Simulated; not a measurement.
**SO₂ on several surfaces: where does it stick?**

Plane-wave DFT, PBE+D3(BJ), scalar-relativistic PAW potentials, cutoff 420 eV, no spin-orbit coupling; no spin polarisation. One SO₂ on the relaxed slab of each surface, relaxed from 2 to 3 starts; the lowest end is kept. E_ads counts from the clean slab and the free molecule, negative is bound, no zero-point or thermal terms.

```csv
surface,area per molecule (Å²),slab thickness (Å)
"HfN (Fm-3m)(111), top plane Hf",35,6.5
"ZnS (P6_3mc)(100), top plane ZnS",47,4.4
"Ti (P6_3/mmc)(001), top plane Ti",29,6.9
```

Q: Order the surfaces by binding, and say what becomes of the molecule.

A:
| surface | E_ads (eV) | ends as | lowest atom over the slab (Å) |
| --- | --- | --- | --- |
| HfN (Fm-3m)(111), top plane Hf | -11.52 | O + O + S | 0.84 |
| Ti (P6_3/mmc)(001), top plane Ti | -11.31 | O + O + S | 0.80 |
| ZnS (P6_3mc)(100), top plane ZnS | -0.78 | one piece | 1.55 |

Q: What does that mean for selective growth or etching at 400 K?

A: Where it stays in one piece the residence time is τ = 10⁻¹³ s × exp(−E_ads/k_BT): ZnS (P6_3mc)(100), top plane ZnS 10^-3 s. Where it came apart without a barrier in the relaxation, the energy is that of a reaction, and the way back is recombination. The spread of 10.74 eV between the strongest and the weakest surface is 312 k_BT, which favours HfN (Fm-3m)(111), top plane Hf. Selectivity in a process also hangs on barriers, coverage, defects and the groups that really cover the surface; few starts were tried, so lower ends can exist.

Spin-orbit coupling, left out, matters for the members with heavy elements. Spin was left out for Ti (P6_3/mmc)(001), top plane Ti, where a magnetic state may lie lower. Slabs are thin, meshes coarse (errors of a tenth or two of an eV), and their faces ideal or simply closed, not reconstructed as in a reactor.

Cost: about 500 core-minutes for the runs cited, on Intel Xeon Platinum 8488C (Sapphire Rapids), Intel Xeon Platinum 8375C (Ice Lake) (shared hosts).